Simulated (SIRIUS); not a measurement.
Set up this calculation in SIRIUS 7.12.0, as the native input.

```yaml
Task: single point
Functional: PBE
Potentials_or_basis: all-electron FP-LAPW
Cutoff: 184 eV
Basis: apw+lo standard
k_mesh: 8 × 8 × 8
Occupations: fermi-dirac, width 0.05 eV
Spin: no spin polarisation
Muffin_tin_radii: Al 2.18, As 2.28 bohr
Basis_cutoff_gk_cutoff: 3.68 1/bohr
Cutoff_of_density_and_potential_pw_cutoff: 20 1/bohr
lmax_of_the_basis: 10
lmax_of_density_and_potential: 8
Valence_relativity: iora
Core_states: Al 1s, As 1s2s2p
Local_orbitals_radial_functions: Al 12, As 14
Reference_energy_of_the_basis: 0.16 Ha
Smallest_sphere_radius_times_basis_cutoff: 8.02
Start_of_the_SCF: LDA density
```

The system is AlAs.

```xyz
2
Lattice="0.0000 2.8304 2.8304 2.8304 0.0000 2.8304 2.8304 2.8304 0.0000" Properties=species:S:1:pos:R:3 pbc="T T T"
As    4.2456    4.2456    4.2456
Al    0.0000    0.0000    0.0000
```

The input as run:

sirius.json

```json
{
  "control": {
    "processing_unit": "cpu",
    "std_evp_solver_name": "lapack",
    "gen_evp_solver_name": "lapack",
    "verbosity": 2,
    "print_forces": true,
    "ortho_rf": true,
    "use_second_variation": true,
    "rmt_max": 3.0,
    "num_bands_to_print": 24,
    "save_wf": true
  },
  "parameters": {
    "electronic_structure_method": "full_potential_lapwlo",
    "xc_functionals": ["XC_GGA_X_PBE", "XC_GGA_C_PBE"],
    "core_relativity": "dirac",
    "valence_relativity": "iora",
    "num_fv_states": 24,
    "smearing": "fermi_dirac",
    "smearing_width": 0.0018374661,
    "pw_cutoff": 20,
    "gk_cutoff": 3.68,
    "lmax_apw": 10,
    "lmax_rho": 8,
    "lmax_pot": 8,
    "num_mag_dims": 0,
    "auto_rmt": 0,
    "ngridk": [8, 8, 8],
    "shiftk": [0, 0, 0],
    "num_dft_iter": 80,
    "energy_tol": 1e-07,
    "density_tol": 1e-05,
    "use_symmetry": true
  },
  "settings": {"tol_ne": 1e-10},
  "iterative_solver": {"type": "exact"},
  "mixer": {"type": "anderson", "beta": 0.5, "max_history": 8},
  "unit_cell": {
    "lattice_vectors": [[0.0, 5.3486808231, 5.3486808231], [5.3486808231, 0.0, 5.3486808231], [5.3486808231, 5.3486808231, 0.0]],
    "atom_types": ["Al", "As"],
    "atom_files": {"Al": "Al.json", "As": "As.json"},
    "atoms": {"Al": [[0.0, 0.0, 0.0]], "As": [[0.75, 0.75, 0.75]]}
  }
}
```

Al.json

```json
{
  "name": "aluminium",
  "symbol": "Al",
  "number": 13,
  "mass": 26.9815386,
  "rmin": 1e-06,
  "rmt": 2.18,
  "nrmt": 800,
  "rinf": 20.43,
  "core": "1s",
  "valence": [
    {"basis": [{"enu": -0.04, "dme": 0, "n": 0, "auto": 0}, {"enu": -0.04, "dme": 1, "n": 0, "auto": 0}]},
    {"l": 0, "n": 1, "basis": [{"enu": 0.0173, "dme": 0, "n": 0, "auto": 0}]},
    {"l": 1, "n": 2, "basis": [{"enu": 0.06, "dme": 0, "n": 0, "auto": 0}]},
    {"l": 2, "n": 3, "basis": [{"enu": 0.06, "dme": 0, "n": 0, "auto": 0}]},
    {"l": 3, "n": 4, "basis": [{"enu": 0.06, "dme": 0, "n": 0, "auto": 0}]}
  ],
  "lo": [
    {
      "l": 0,
      "basis": [{"enu": 0.0173, "dme": 0, "n": 0, "auto": 0}, {"enu": 0.0173, "dme": 1, "n": 0, "auto": 0}]
    },
    {
      "l": 0,
      "basis": [{"enu": -3.785, "dme": 0, "n": 2, "auto": 1}, {"enu": -3.785, "dme": 1, "n": 2, "auto": 1}]
    },
    {
      "l": 0,
      "basis": [{"enu": -3.785, "dme": 1, "n": 2, "auto": 1}, {"enu": 0.0173, "dme": 0, "n": 0, "auto": 0}]
    },
    {
      "l": 0,
      "basis": [{"enu": 0.0173, "dme": 0, "n": 0, "auto": 0}, {"enu": 3.3841, "dme": 0, "n": 0, "auto": 0}]
    },
    {"l": 1, "basis": [{"enu": 0.06, "dme": 0, "n": 0, "auto": 0}, {"enu": 0.06, "dme": 1, "n": 0, "auto": 0}]},
    {
      "l": 1,
      "basis": [{"enu": -2.3997, "dme": 0, "n": 2, "auto": 1}, {"enu": -2.3997, "dme": 1, "n": 2, "auto": 1}]
    },
    {
      "l": 1,
      "basis": [{"enu": -2.3997, "dme": 1, "n": 2, "auto": 1}, {"enu": 0.06, "dme": 0, "n": 0, "auto": 0}]
    },
    {"l": 1, "basis": [{"enu": 0.06, "dme": 0, "n": 0, "auto": 0}, {"enu": 3.9317, "dme": 0, "n": 0, "auto": 0}]},
    {"l": 2, "basis": [{"enu": 0.06, "dme": 0, "n": 0, "auto": 0}, {"enu": 0.06, "dme": 1, "n": 0, "auto": 0}]},
    {"l": 2, "basis": [{"enu": 0.06, "dme": 1, "n": 0, "auto": 0}, {"enu": 0.06, "dme": 2, "n": 0, "auto": 0}]},
    {"l": 2, "basis": [{"enu": 0.06, "dme": 0, "n": 0, "auto": 0}, {"enu": 3.3426, "dme": 0, "n": 0, "auto": 0}]},
    {"l": 3, "basis": [{"enu": 0.06, "dme": 0, "n": 0, "auto": 0}, {"enu": 0.06, "dme": 1, "n": 0, "auto": 0}]}
  ],
  "free_atom": [... radial grid and density of the free atom, the start of the SCF ...]
}
```

As.json

```json
{
  "name": "arsenic",
  "symbol": "As",
  "number": 33,
  "mass": 74.9216,
  "rmin": 1e-06,
  "rmt": 2.28,
  "nrmt": 800,
  "rinf": 15.07,
  "core": "1s2s2p",
  "valence": [
    {"basis": [{"enu": -0.04, "dme": 0, "n": 0, "auto": 0}, {"enu": -0.04, "dme": 1, "n": 0, "auto": 0}]},
    {"l": 0, "n": 1, "basis": [{"enu": -0.0614, "dme": 0, "n": 0, "auto": 0}]},
    {"l": 1, "n": 2, "basis": [{"enu": 0.06, "dme": 0, "n": 0, "auto": 0}]},
    {"l": 2, "n": 3, "basis": [{"enu": 0.06, "dme": 0, "n": 0, "auto": 0}]},
    {"l": 3, "n": 4, "basis": [{"enu": 0.06, "dme": 0, "n": 0, "auto": 0}]}
  ],
  "lo": [
    {
      "l": 0,
      "basis": [{"enu": -0.0614, "dme": 0, "n": 0, "auto": 0}, {"enu": -0.0614, "dme": 1, "n": 0, "auto": 0}]
    },
    {
      "l": 0,
      "basis": [{"enu": -0.0614, "dme": 1, "n": 0, "auto": 0}, {"enu": -0.0614, "dme": 2, "n": 0, "auto": 0}]
    },
    {
      "l": 0,
      "basis": [{"enu": -6.6908, "dme": 0, "n": 3, "auto": 1}, {"enu": -6.6908, "dme": 1, "n": 3, "auto": 1}]
    },
    {
      "l": 0,
      "basis": [{"enu": -0.0614, "dme": 0, "n": 0, "auto": 0}, {"enu": 2.247, "dme": 0, "n": 0, "auto": 0}]
    },
    {"l": 1, "basis": [{"enu": 0.06, "dme": 0, "n": 0, "auto": 0}, {"enu": 0.06, "dme": 1, "n": 0, "auto": 0}]},
    {
      "l": 1,
      "basis": [{"enu": -4.6409, "dme": 0, "n": 3, "auto": 1}, {"enu": -4.6409, "dme": 1, "n": 3, "auto": 1}]
    },
    {
      "l": 1,
      "basis": [{"enu": -4.6409, "dme": 1, "n": 3, "auto": 1}, {"enu": 0.06, "dme": 0, "n": 0, "auto": 0}]
    },
    {"l": 1, "basis": [{"enu": 0.06, "dme": 0, "n": 0, "auto": 0}, {"enu": 3.5996, "dme": 0, "n": 0, "auto": 0}]},
    {"l": 2, "basis": [{"enu": 0.06, "dme": 0, "n": 0, "auto": 0}, {"enu": 0.06, "dme": 1, "n": 0, "auto": 0}]},
    {
      "l": 2,
      "basis": [{"enu": -1.2485, "dme": 0, "n": 3, "auto": 1}, {"enu": -1.2485, "dme": 1, "n": 3, "auto": 1}]
    },
    {
      "l": 2,
      "basis": [{"enu": -1.2485, "dme": 1, "n": 3, "auto": 1}, {"enu": 0.06, "dme": 0, "n": 0, "auto": 0}]
    },
    {"l": 2, "basis": [{"enu": 0.06, "dme": 0, "n": 0, "auto": 0}, {"enu": 4.0612, "dme": 0, "n": 0, "auto": 0}]},
    {"l": 3, "basis": [{"enu": 0.06, "dme": 0, "n": 0, "auto": 0}, {"enu": 0.06, "dme": 1, "n": 0, "auto": 0}]},
    {"l": 3, "basis": [{"enu": 0.06, "dme": 0, "n": 0, "auto": 0}, {"enu": 3.4072, "dme": 0, "n": 0, "auto": 0}]}
  ],
  "free_atom": [... radial grid and density of the free atom, the start of the SCF ...]
}
```

sirius_start.json

```json
{
  "control": {
    "processing_unit": "cpu",
    "std_evp_solver_name": "lapack",
    "gen_evp_solver_name": "lapack",
    "verbosity": 1,
    "print_forces": false,
    "ortho_rf": true,
    "use_second_variation": true,
    "rmt_max": 3.0,
    "num_bands_to_print": 24,
    "save_wf": false
  },
  "parameters": {
    "electronic_structure_method": "full_potential_lapwlo",
    "xc_functionals": ["XC_LDA_X", "XC_LDA_C_PW"],
    "core_relativity": "dirac",
    "valence_relativity": "iora",
    "num_fv_states": 24,
    "smearing": "fermi_dirac",
    "smearing_width": 0.0055123983,
    "pw_cutoff": 20,
    "gk_cutoff": 2.95,
    "lmax_apw": 10,
    "lmax_rho": 8,
    "lmax_pot": 8,
    "num_mag_dims": 0,
    "auto_rmt": 0,
    "ngridk": [3, 3, 3],
    "shiftk": [0, 0, 0],
    "num_dft_iter": 30,
    "energy_tol": 0.01,
    "density_tol": 0.05,
    "use_symmetry": true
  },
  "settings": {"tol_ne": 1e-10},
  "iterative_solver": {"type": "exact"},
  "mixer": {"type": "anderson", "beta": 0.5, "max_history": 8},
  "unit_cell": {
    "lattice_vectors": [[0.0, 5.3486808231, 5.3486808231], [5.3486808231, 0.0, 5.3486808231], [5.3486808231, 5.3486808231, 0.0]],
    "atom_types": ["Al", "As"],
    "atom_files": {"Al": "Al.json", "As": "As.json"},
    "atoms": {"Al": [[0.0, 0.0, 0.0]], "As": [[0.75, 0.75, 0.75]]}
  }
}
```

Potentials or basis: all-electron FP-LAPW, apw+lo standard.

The run is started by

```sh
$ OMP_NUM_THREADS=1 sirius.scf --input=sirius_start.json --output=start.json
$ OMP_NUM_THREADS=1 sirius.scf --input=sirius.json --output=output.json --task=1
```

Results of the run:

| Item | Value |
| --- | --- |
| Band gap on the k mesh | 1.45 eV, indirect (least direct gap 2.06 eV) |
| All electrons inside the program's atomic spheres | As 31.33; Al 11.20 (radii Al 2.18, As 2.28 bohr) |

Wall time 39 s on 1 thread of Arm Neoverse V2, with other jobs on the host, peak memory 0.45 GiB.
